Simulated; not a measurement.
# CaSe: LDA, GGA and meta-GGA on one cell

How much do pressure and electronic structure of CaSe hang on the functional? The cell is held and solved under LDA, PBEsol, r²SCAN. Some runs scale the volume too.

The COD entry's cell or inner coordinates are ideal or old and differ from later refinements, so a difference from it is no clean test against experiment.

Method: DFT, scalar-relativistic, functionals as named in each step.

**Experimental background.**

A printed reference work, monograph, original work of 1988 reports, for a bulk crystal of CaSe at 2 K: band gap 3.85 eV (indirect).

The runs below are set against these values where they give the same quantity.

**1. The system as given**

It takes space group Fm-3m (No. 225, cubic). The conventional cell has a = 5.912 Å, b = 5.912 Å, c = 5.912 Å, α = 90.00°, β = 90.00°, γ = 90.00°. Around Ca (site symmetry m-3m) lie 6 Se at 2.96 Å. Se (site symmetry m-3m) has 6 Ca at 2.96 Å as nearest neighbours.

Structure file:

```cif
data_structure
_symmetry_space_group_name_H-M 'P 1'
_symmetry_Int_Tables_number 1
_cell_length_a 4.1804
_cell_length_b 4.1804
_cell_length_c 4.1804
_cell_angle_alpha 60.000
_cell_angle_beta 60.000
_cell_angle_gamma 60.000
_cell_volume 51.66
loop_
_atom_site_label
_atom_site_type_symbol
_atom_site_fract_x
_atom_site_fract_y
_atom_site_fract_z
_atom_site_occupancy
Ca1 Ca 0.00000 0.00000 0.00000 1
Se1 Se 0.50000 0.50000 0.50000 1
```

Atoms are numbered in the order of the input: Ca1, Se2.

**2. LDA, LAPW**

File input.yaml:

```yaml
crystal:
  lattice:
    - [0.0, 2.956, 2.956]
    - [2.956, 0.0, 2.956]
    - [2.956, 2.956, 0.0]
  atoms:
    - { symbol: Ca, position: [0.0, 0.0, 0.0] }
    - { symbol: Se, position: [0.5, 0.5, 0.5] }
kpoints:
  mp_grid: { grid: [7, 7, 7] }
  band_path:
    path:
      - [0.0, 0.0, 0.0]
      - [0.5, 0.0, 0.5]
      - [0.625, 0.25, 0.625]
      - [0.375, 0.375, 0.75]
      - [0.0, 0.0, 0.0]
      - [0.5, 0.5, 0.5]
      - [0.5, 0.25, 0.75]
      - [0.5, 0.0, 0.5]
    npoints: 5
scf:
  occupations: { method: fermi_dirac, width: 0.01 }
hamiltonian:
  xc: lda
  pseudopotentials: { kind: all_electron, lapw: { basis_error: 0.001 } }
output:
  forces: true
  stress: true
  eigenvalues: true
```

The log of the run, cut to the lines that bear on the results:

```text
LAPW: plane waves up to 6.685 Å⁻¹, error target 1.0e-3 eV per atom; small_component_spin mean_spin; Ca in spheres of 1.468 Å, 10 of its electrons in bands, Dirac shells []; Se in spheres of 1.488 Å, 24 of its electrons in bands, Dirac shells []
[...]
Pseudopotentials: kind: all_electron
Pseudopotential: Ca, LAPW, valence charge 10, Koelling and Harmon's equation, gaussian nucleus
Pseudopotential: Se, LAPW, valence charge 24, Koelling and Harmon's equation, gaussian nucleus
Functional definition: SPW92
[...]
Crystal: 2 atoms, lattice volume = 51.659 Å³
Basis set: ecut = 170.25068190371678 eV, 259 PW (Γ), exchange–correlation at level 2
Bands: 21, of which v1, the nominal top of the filled ones, is band 17 counted from 1 (16 counted from 0)
Symmetry: 48 space group operations
Space group: Fm-3m (ITA 225), of the structure as read, at distance tolerance 3.7e-5 Å
k-points: 20 of 343
[...]
SCF iter   1: F=—  HF=-84514.623100 eV  |F-HF|=—  |Δ(HF+E_count)|=         —  Δρ=2.17e-2  dr2=4.85e-1  ethr=1.43e-3  ⟨swp⟩=2.1  Hψ=2764  notcnv=0
[...]
SCF iter   7: F=-84514.468257 eV  HF=-84514.468257 eV  |F-HF|=8.00e-10  |Δ(HF+E_count)|=   5.86e-8  Δρ=1.50e-6  dr2=6.05e-10  ethr=2.92e-10  ⟨swp⟩=2.9  Hψ=1327  notcnv=0
[...]
NSCF: frozen V_eff on 36 k-points
SCF converged after 7 iterations
Free energy (F): -84514.468257 eV
[...]
E sigma→0 (E₀):  -84514.468257 eV
Fermi energy:    8.308836 eV
[...]
--- Forces (eV/Å), atoms counted from 1 ---
  atom   1  Ca    -0.00000000     0.00000000    -0.00000000
  atom   2  Se     0.00000000    -0.00000000    -0.00000000
[...]
--- Stress (GPa, compression-positive) ---
       -3.116806       0.000000      -0.000000
        0.000000      -3.116806       0.000000
       -0.000000       0.000000      -3.116806
  P = ⅓ Tr σ = -3.1168 GPa (-31.168 kbar)
--- Band table (eV; the first three rows and the last of 20) ---
  k-point 0: bands = ["-197.8979", "-137.9347", "-137.9347", "-137.9347", "-38.6999", "-38.6999", "-38.6942", "-38.6942", "-38.6942", "-32.0164", "-13.2486", "-13.2486", "-13.2486", "-4.5298", "7.3443", "7.3443", "7.3443", "10.4394", "10.9004", "10.9004", "10.9004"]
[...]
```

Run time: 4.9 s. Hardware: 1 thread, shared host.

Result: pressure -3.12 GPa; gap 1.87 eV, indirect from Γ to X.

**3. LDA, PAW**

input.yaml, as its differences from that of step 2:

```diff
@@ -25,3 +25,3 @@
   xc: lda
-  pseudopotentials: { kind: all_electron, lapw: { basis_error: 0.001 } }
+  pseudopotentials: { kind: paw }
 output:
@@ -30 +30,2 @@
   eigenvalues: true
+  efg: { contact_densities: true }
```

The log of the run, cut to the lines that bear on the results:

```text
[...]
Pseudopotentials: kind: paw
Pseudopotential: Ca, paw, valence charge 10, recommended cutoff 420 eV (normal)
Pseudopotential: Se, paw, valence charge 16, recommended cutoff 420 eV (normal)
[... 1 set-up line as earlier in the session ...]
[...]
Crystal: 2 atoms, lattice volume = 51.659 Å³
Basis set: ecut = 420 eV, 965 PW (Γ)
Bands: 17, of which v1, the nominal top of the filled ones, is band 13 counted from 1 (12 counted from 0)
[... 2 set-up lines as earlier in the session ...]
k-points: 20 of 343
[...]
SCF iter   1: F=—  HF=-7160.061132 eV  |F-HF|=—  |Δ(HF+E_count)|=         —  Δρ=4.73e-3  dr2=6.09e-3  ethr=1.77e-3  ⟨swp⟩=7.0  Hψ=1998  notcnv=0
[...]
SCF iter   6: F=-7160.059720 eV  HF=-7160.059720 eV  |F-HF|=3.40e-9  |Δ(HF+E_count)|=   2.17e-8  Δρ=5.07e-6  dr2=7.01e-9  ethr=2.90e-10  ⟨swp⟩=2.0  Hψ=1269  notcnv=0
[...]
  atom   1  Ca    -0.00000000    -0.00000000     0.00000000
  atom   2  Se    -0.00000000     0.00000000     0.00000000
[...]
--- Stress (GPa, compression-positive) ---
       -3.119837      -0.000000       0.000000
        0.000000      -3.119837      -0.000000
       -0.000000      -0.000000      -3.119837
  P = ⅓ Tr σ = -3.1198 GPa (-31.198 kbar)
--- PAW observables at the nuclei: V_zz in 10²¹ V/m², potentials from the cell's mean, atoms counted from 1 ---
  atom   1  Ca V_zz =    +0.000000   η = 0.0000   by run symmetry: forbidden
            electrostatic potential = -2214.060616 V   contact ρ = 40968.120941 e/Å³
  atom   2  Se V_zz =    -0.000000   η = 0.0000   by run symmetry: forbidden
            electrostatic potential = -4709.965690 V   contact ρ = 261614.469361 e/Å³
--- Band table (eV; the first three rows and the last of 20) ---
  k-point 0: bands = ["-39.2590", "-39.2590", "-39.2535", "-39.2535", "-39.2535", "-32.5407", "-13.7762", "-13.7762", "-13.7762", "-5.0455", "6.8276", "6.8276", "6.8276", "9.9221", "10.3837", "10.3837", "10.3837"]
[...]
```

It took 2.8 s on 1 thread, shared host.

In short: pressure -3.12 GPa; gap 1.88 eV, indirect from Γ to X.

**4. LDA, LAPW, volume × 0.96**

File input.yaml:

```yaml
crystal:
  lattice:
    - [0.0, 2.9160491567, 2.9160491567]
    - [2.9160491567, 0.0, 2.9160491567]
    - [2.9160491567, 2.9160491567, 0.0]
  atoms:
    - { symbol: Ca, position: [0.0, 0.0, 0.0] }
    - { symbol: Se, position: [0.5, 0.5, 0.5] }
kpoints:
  mp_grid: { grid: [7, 7, 7] }
scf:
  occupations: { method: fermi_dirac, width: 0.01 }
hamiltonian:
  xc: lda
  pseudopotentials: { kind: all_electron, lapw: { basis_error: 0.001 } }
output:
  forces: true
  stress: true
  eigenvalues: true
```

The log of the run, cut to the lines that bear on the results:

```text
LAPW: plane waves up to 6.804 Å⁻¹, error target 1.0e-3 eV per atom; small_component_spin mean_spin; Ca in spheres of 1.446 Å, 10 of its electrons in bands, Dirac shells []; Se in spheres of 1.470 Å, 24 of its electrons in bands, Dirac shells []
[...]
[... 4 set-up lines as earlier in the session ...]
[...]
Crystal: 2 atoms, lattice volume = 49.592 Å³
Basis set: ecut = 176.35937935954647 eV, 259 PW (Γ), exchange–correlation at level 2
Bands: 21, of which v1, the nominal top of the filled ones, is band 17 counted from 1 (16 counted from 0)
[... 2 set-up lines as earlier in the session ...]
k-points: 20 of 343
[...]
SCF iter   1: F=—  HF=-84514.642330 eV  |F-HF|=—  |Δ(HF+E_count)|=         —  Δρ=2.20e-2  dr2=4.58e-1  ethr=1.35e-3  ⟨swp⟩=2.2  Hψ=2761  notcnv=0
[...]
SCF iter   7: F=-84514.496303 eV  HF=-84514.496303 eV  |F-HF|=1.03e-9  |Δ(HF+E_count)|=   5.08e-8  Δρ=1.72e-6  dr2=7.54e-10  ethr=3.17e-10  ⟨swp⟩=2.6  Hψ=1319  notcnv=0
[...]
SCF converged after 7 iterations
Free energy (F): -84514.496303 eV
[...]
E sigma→0 (E₀):  -84514.496303 eV
Fermi energy:    8.762096 eV
[...]
--- Forces (eV/Å), atoms counted from 1 ---
  atom   1  Ca    -0.00000000     0.00000000    -0.00000000
  atom   2  Se     0.00000000    -0.00000000     0.00000000
[...]
--- Stress (GPa, compression-positive) ---
       -1.154204       0.000000      -0.000000
        0.000000      -1.154204       0.000000
       -0.000000       0.000000      -1.154204
  P = ⅓ Tr σ = -1.1542 GPa (-11.542 kbar)
--- Band table (eV; the first three rows and the last of 20) ---
[... band rows left out ...]
[...]
```

Wall time 3.2 s (1 thread, shared host).

This run gives: pressure -1.15 GPa; gap on the k mesh 1.84 eV (an odd mesh misses the zone boundary).

**5. LDA, PAW, volume × 0.96**

input.yaml, as its differences from that of step 4:

```diff
@@ -14,3 +14,3 @@
   xc: lda
-  pseudopotentials: { kind: all_electron, lapw: { basis_error: 0.001 } }
+  pseudopotentials: { kind: paw }
 output:
@@ -19 +19,2 @@
   eigenvalues: true
+  efg: { contact_densities: true }
```

The log of the run, cut to the lines that bear on the results:

```text
[...]
[... 4 set-up lines as earlier in the session ...]
[...]
Crystal: 2 atoms, lattice volume = 49.592 Å³
Basis set: ecut = 420 eV, 941 PW (Γ)
Bands: 17, of which v1, the nominal top of the filled ones, is band 13 counted from 1 (12 counted from 0)
[... 2 set-up lines as earlier in the session ...]
k-points: 20 of 343
[...]
SCF iter   1: F=—  HF=-7160.089104 eV  |F-HF|=—  |Δ(HF+E_count)|=         —  Δρ=4.83e-3  dr2=5.72e-3  ethr=1.77e-3  ⟨swp⟩=6.7  Hψ=1965  notcnv=0
[...]
SCF iter   6: F=-7160.087766 eV  HF=-7160.087766 eV  |F-HF|=1.40e-9  |Δ(HF+E_count)|=   1.81e-9  Δρ=3.40e-6  dr2=3.07e-9  ethr=1.40e-10  ⟨swp⟩=2.2  Hψ=1184  notcnv=0
[...]
  atom   1  Ca    -0.00000000    -0.00000000    -0.00000000
  atom   2  Se     0.00000000    -0.00000000     0.00000000
[...]
--- Stress (GPa, compression-positive) ---
       -1.157868      -0.000000       0.000000
        0.000000      -1.157868      -0.000000
       -0.000000      -0.000000      -1.157868
  P = ⅓ Tr σ = -1.1579 GPa (-11.579 kbar)
--- PAW observables at the nuclei: V_zz in 10²¹ V/m², potentials from the cell's mean, atoms counted from 1 ---
  atom   1  Ca V_zz =    -0.000000   η = 0.0000   by run symmetry: forbidden
            electrostatic potential = -2214.723683 V   contact ρ = 40968.201276 e/Å³
  atom   2  Se V_zz =    -0.000000   η = 0.0000   by run symmetry: forbidden
            electrostatic potential = -4710.450491 V   contact ρ = 261613.880390 e/Å³
--- Band table (eV; the first three rows and the last of 20) ---
  k-point 0: bands = ["-38.8160", "-38.8160", "-38.8099", "-38.8099", "-38.8099", "-31.9411", "-13.1847", "-13.1847", "-13.1847", "-4.7079", "7.3099", "7.3099", "7.3099", "10.6299", "10.8466", "10.8466", "10.8466"]
[...]
```

Wall time 2.1 s (1 thread, shared host).

Read from it: pressure -1.16 GPa; gap on the k mesh 1.84 eV (an odd mesh misses the zone boundary).

**6. PBEsol, LAPW**

File input.yaml:

```yaml
crystal:
  lattice:
    - [0.0, 2.956, 2.956]
    - [2.956, 0.0, 2.956]
    - [2.956, 2.956, 0.0]
  atoms:
    - { symbol: Ca, position: [0.0, 0.0, 0.0] }
    - { symbol: Se, position: [0.5, 0.5, 0.5] }
kpoints:
  mp_grid: { grid: [7, 7, 7] }
  band_path:
    path:
      - [0.0, 0.0, 0.0]
      - [0.5, 0.0, 0.5]
      - [0.625, 0.25, 0.625]
      - [0.375, 0.375, 0.75]
      - [0.0, 0.0, 0.0]
      - [0.5, 0.5, 0.5]
      - [0.5, 0.25, 0.75]
      - [0.5, 0.0, 0.5]
    npoints: 5
scf:
  occupations: { method: fermi_dirac, width: 0.01 }
hamiltonian:
  xc: pbesol
  pseudopotentials: { kind: all_electron, lapw: { basis_error: 0.001 } }
output:
  forces: true
  stress: true
  eigenvalues: true
```

The log of the run, cut to the lines that bear on the results:

```text
LAPW: plane waves up to 6.691 Å⁻¹, error target 1.0e-3 eV per atom; small_component_spin mean_spin; Ca in spheres of 1.469 Å, 10 of its electrons in bands, Dirac shells []; Se in spheres of 1.487 Å, 24 of its electrons in bands, Dirac shells []
[...]
[... 3 set-up lines as earlier in the session ...]
Functional definition: PBEsol
[...]
Crystal: 2 atoms, lattice volume = 51.659 Å³
Basis set: ecut = 170.5509786983519 eV, 259 PW (Γ), exchange–correlation at level 2
Bands: 21, of which v1, the nominal top of the filled ones, is band 17 counted from 1 (16 counted from 0)
[... 2 set-up lines as earlier in the session ...]
k-points: 20 of 343
[...]
the basis was enlarged: its passes take 68.8 KiB over the memory plan, 1 of 1 planned eigensolver slots
[...]
SCF iter   7: F=-84576.260577 eV  HF=-84576.260577 eV  |F-HF|=2.39e-9  |Δ(HF+E_count)|=   3.06e-7  Δρ=1.59e-6  dr2=5.52e-10  ethr=2.52e-10  ⟨swp⟩=3.0  Hψ=1366  notcnv=0
[...]
NSCF: frozen V_eff on 36 k-points
SCF converged after 7 iterations
Free energy (F): -84576.260577 eV
[...]
E sigma→0 (E₀):  -84576.260577 eV
Fermi energy:    8.497993 eV
[...]
--- Forces (eV/Å), atoms counted from 1 ---
  atom   1  Ca    -0.00000000     0.00000000     0.00000000
  atom   2  Se     0.00000000    -0.00000000    -0.00000000
[...]
--- Stress (GPa, compression-positive) ---
       -1.102023       0.000000       0.000000
        0.000000      -1.102023       0.000000
        0.000000       0.000000      -1.102023
  P = ⅓ Tr σ = -1.1020 GPa (-11.020 kbar)
--- Band table (eV; the first three rows and the last of 20) ---
[... band rows left out ...]
[...]
```

Wall time 5.2 s (1 thread, shared host).

Result: pressure -1.10 GPa; gap 1.93 eV, indirect from Γ to X.

**7. PBEsol, PAW**

input.yaml, as its differences from that of step 6:

```diff
@@ -25,3 +25,3 @@
   xc: pbesol
-  pseudopotentials: { kind: all_electron, lapw: { basis_error: 0.001 } }
+  pseudopotentials: { kind: paw }
 output:
@@ -30 +30,2 @@
   eigenvalues: true
+  efg: { contact_densities: true }
```

The log of the run, cut to the lines that bear on the results:

```text
[...]
[... 4 set-up lines as earlier in the session ...]
[...]
Crystal: 2 atoms, lattice volume = 51.659 Å³
Basis set: ecut = 420 eV, 965 PW (Γ), exchange–correlation on 60×60×60 points (8 copies of the dense FFT grid, shifted against one another)
Bands: 17, of which v1, the nominal top of the filled ones, is band 13 counted from 1 (12 counted from 0)
[... 2 set-up lines as earlier in the session ...]
k-points: 20 of 343
[...]
SCF iter   1: F=—  HF=-7222.037775 eV  |F-HF|=—  |Δ(HF+E_count)|=         —  Δρ=2.78e-3  dr2=5.25e-3  ethr=1.77e-3  ⟨swp⟩=7.0  Hψ=1985  notcnv=0
[...]
  atom   1  Ca    -0.00000000    -0.00000000    -0.00000000
  atom   2  Se     0.00000000     0.00000000    -0.00000000
[...]
--- Stress (GPa, compression-positive) ---
       -1.101902       0.000000       0.000000
       -0.000000      -1.101902      -0.000000
       -0.000000       0.000000      -1.101902
  P = ⅓ Tr σ = -1.1019 GPa (-11.019 kbar)
--- PAW observables at the nuclei: V_zz in 10²¹ V/m², potentials from the cell's mean, atoms counted from 1 ---
  atom   1  Ca V_zz =    +0.000000   η = 0.0000   by run symmetry: forbidden
            electrostatic potential = -2213.979128 V   contact ρ = 41138.340231 e/Å³
  atom   2  Se V_zz =    -0.000000   η = 0.0000   by run symmetry: forbidden
            electrostatic potential = -4709.893386 V   contact ρ = 262385.593783 e/Å³
--- Band table (eV; the first three rows and the last of 20) ---
  k-point 0: bands = ["-38.9496", "-38.9496", "-38.9440", "-38.9440", "-38.9440", "-32.5581", "-13.6335", "-13.6335", "-13.6335", "-4.8419", "6.9885", "6.9885", "6.9885", "10.1819", "10.6455", "10.6455", "10.6455"]
[...]
```

It took 3 s on 1 thread, shared host.

This run gives: pressure -1.10 GPa; gap 1.94 eV, indirect from Γ to X.

**8. r²SCAN, LAPW**

input.yaml, as its differences from that of step 7:

```diff
@@ -24,4 +24,4 @@
 hamiltonian:
-  xc: pbesol
-  pseudopotentials: { kind: paw }
+  xc: r2scan
+  pseudopotentials: { kind: all_electron, lapw: { basis_error: 0.001 } }
 output:
@@ -30,2 +30 @@
   eigenvalues: true
-  efg: { contact_densities: true }
```

The log of the run, cut to the lines that bear on the results:

```text
LAPW: plane waves up to 6.697 Å⁻¹, error target 1.0e-3 eV per atom; small_component_spin mean_spin; Ca in spheres of 1.470 Å, 10 of its electrons in bands, Dirac shells []; Se in spheres of 1.486 Å, 24 of its electrons in bands, Dirac shells []
[...]
[... 3 set-up lines as earlier in the session ...]
Functional definition: r2SCAN
[...]
Crystal: 2 atoms, lattice volume = 51.659 Å³
Basis set: ecut = 170.8520079547402 eV, 259 PW (Γ), exchange–correlation at level 3
Bands: 21, of which v1, the nominal top of the filled ones, is band 17 counted from 1 (16 counted from 0)
[... 2 set-up lines as earlier in the session ...]
k-points: 20 of 343
[...]
the basis was enlarged: its passes take 276.0 KiB over the memory plan, 1 of 1 planned eigensolver slots
[...]
SCF iter   7: F=-84661.487026 eV  HF=-84661.487026 eV  |F-HF|=2.53e-9  |Δ(HF+E_count)|=   5.21e-7  Δρ=1.24e-6  dr2=8.76e-10  dr2_τ=3.00e-10  ethr=2.80e-10  ⟨swp⟩=3.0  Hψ=1380  notcnv=0
[...]
NSCF: frozen V_eff on 36 k-points
SCF converged after 7 iterations
Free energy (F): -84661.487026 eV
[...]
E sigma→0 (E₀):  -84661.487026 eV
Fermi energy:    8.615034 eV
[...]
--- Forces (eV/Å), atoms counted from 1 ---
  atom   1  Ca    -0.00000000     0.00000000     0.00000000
  atom   2  Se     0.00000000    -0.00000000     0.00000000
[...]
--- Stress (GPa, compression-positive) ---
        0.607982       0.000000      -0.000000
        0.000000       0.607982       0.000000
       -0.000000       0.000000       0.607982
  P = ⅓ Tr σ = 0.6080 GPa (6.080 kbar)
--- Band table (eV; the first three rows and the last of 20) ---
[... band rows left out ...]
[...]
```

Wall time 7 s (1 thread, shared host).

This run gives: pressure 0.61 GPa; gap 2.49 eV, indirect from Γ to X.

**9. r²SCAN, PAW**

input.yaml, as its differences from that of step 8:

```diff
@@ -25,3 +25,3 @@
   xc: r2scan
-  pseudopotentials: { kind: all_electron, lapw: { basis_error: 0.001 } }
+  pseudopotentials: { kind: paw }
 output:
@@ -30 +30,2 @@
   eigenvalues: true
+  efg: { contact_densities: true }
```

The log of the run, cut to the lines that bear on the results:

```text
[...]
[... 1 set-up line as earlier in the session ...]
Pseudopotential: Ca, paw, valence charge 10, recommended cutoff 500 eV (meta_gga)
Pseudopotential: Se, paw, valence charge 16, recommended cutoff 500 eV (meta_gga)
[... 1 set-up line as earlier in the session ...]
[...]
Crystal: 2 atoms, lattice volume = 51.659 Å³
Basis set: ecut = 500 eV, 1363 PW (Γ), exchange–correlation on 128×128×128 points (64 copies of the dense FFT grid, shifted against one another)
Bands: 17, of which v1, the nominal top of the filled ones, is band 13 counted from 1 (12 counted from 0)
[... 2 set-up lines as earlier in the session ...]
k-points: 20 of 343
[...]
SCF iter   1: F=—  HF=-7304.410749 eV  |F-HF|=—  |Δ(HF+E_count)|=         —  Δρ=5.72e-3  dr2=2.56e-2  dr2_τ=9.23e-3  ethr=1.77e-3  ⟨swp⟩=7.2  Hψ=2041  notcnv=0
[...]
  atom   1  Ca    -0.00000000     0.00000000    -0.00000000
  atom   2  Se     0.00000000    -0.00000000    -0.00000000
[...]
--- Stress (GPa, compression-positive) ---
        0.611245      -0.000000       0.000000
       -0.000000       0.611245      -0.000000
        0.000000       0.000000       0.611245
  P = ⅓ Tr σ = 0.6112 GPa (6.112 kbar)
--- PAW observables at the nuclei: V_zz in 10²¹ V/m², potentials from the cell's mean, atoms counted from 1 ---
  atom   1  Ca V_zz =    +0.000000   η = 0.0000   by run symmetry: forbidden
            electrostatic potential = -2213.447282 V   contact ρ = 41203.792165 e/Å³
  atom   2  Se V_zz =    +0.000000   η = 0.0000   by run symmetry: forbidden
            electrostatic potential = -4710.667388 V   contact ρ = 262644.912153 e/Å³
--- Band table (eV; the first three rows and the last of 20) ---
  k-point 0: bands = ["-39.6746", "-39.6746", "-39.6684", "-39.6684", "-39.6684", "-34.4692", "-14.5772", "-14.5772", "-14.5772", "-5.3619", "6.8338", "6.8338", "6.8338", "10.9865", "11.0545", "11.0545", "11.0545"]
[...]
```

It took 6.1 s on 1 thread, shared host.

Read from it: pressure 0.61 GPa; gap 2.49 eV, indirect from Γ to X.

**10. Comparison**

| run | pressure (GPa) | gap on the k mesh (eV) | SCF cycles, all passes |
| --- | --- | --- | --- |
| LDA, LAPW | -3.12 | 1.94 | 7 |
| LDA, PAW | -3.12 | 1.94 | 6 |
| LDA, LAPW, volume × 0.96 | -1.15 | 1.84 | 7 |
| LDA, PAW, volume × 0.96 | -1.16 | 1.84 | 6 |
| PBEsol, LAPW | -1.10 | 2.00 | 7 |
| PBEsol, PAW | -1.10 | 2.00 | 6 |
| r²SCAN, LAPW | 0.61 | 2.55 | 7 |
| r²SCAN, PAW | 0.61 | 2.55 | 6 |

Highest filled and lowest empty level at the labelled points (eV from each run's valence-band top):

```tsv
point	LDA top	LDA bottom	PBEsol top	PBEsol bottom	r²SCAN top	r²SCAN bottom
Γ	0.00	3.10	0.00	3.19	0.00	4.15
X	-0.94	1.87	-0.95	1.93	-0.95	2.49
U	-1.13	3.13	-1.13	3.20	-1.12	3.78
K	-1.13	3.13	-1.13	3.20	-1.12	3.78
Γ	0.00	3.10	0.00	3.19	0.00	4.15
L	-1.22	4.37	-1.21	4.38	-1.19	5.13
W	-1.71	4.26	-1.70	4.35	-1.67	4.94
X	-0.94	1.87	-0.95	1.93	-0.95	2.49
```

**11. Summary of results**

```
                          quantity      value
              pressure, LDA (LAPW)  -3.12 GPa
           pressure, PBEsol (LAPW)  -1.10 GPa
           pressure, r²SCAN (LAPW)   0.61 GPa
pressure, LDA, LAPW, volume × 0.96  -1.15 GPa
                          gap, LDA    1.87 eV
                       gap, PBEsol    1.93 eV
                       gap, r²SCAN    2.49 eV
```

**Reading.** LAPW pressures run LDA (-3.1 GPa) < PBEsol (-1.1 GPa) < r²SCAN (0.6 GPa); a lower pressure means a smaller equilibrium volume. Gaps: LDA 1.87, PBEsol 1.93, r²SCAN 2.49 eV. These are Kohn-Sham gaps; semilocal ones mostly lie below the measured gap. For LDA: Against the measured gap of CaSe, 3.85 eV (indirect; 2 K; a printed reference work, monograph, original work of 1988), the calculated 1.87 eV is off by -51.3 %. So large a miss can be the level of theory's own, or it may mean another phase, state or a wrong row. Semilocal functionals fall short of gaps. The calculation has no temperature and no excitons, and leaves out spin-orbit coupling. The other levels miss it by -50 % (PBEsol), -35 % (r²SCAN). A straight line through the two LDA volumes puts zero pressure near 24.19 Å³/atom. Over the pairs set side by side here (LDA, LDA, PBEsol, r²SCAN), PAW stays within 0.01 GPa of LAPW.
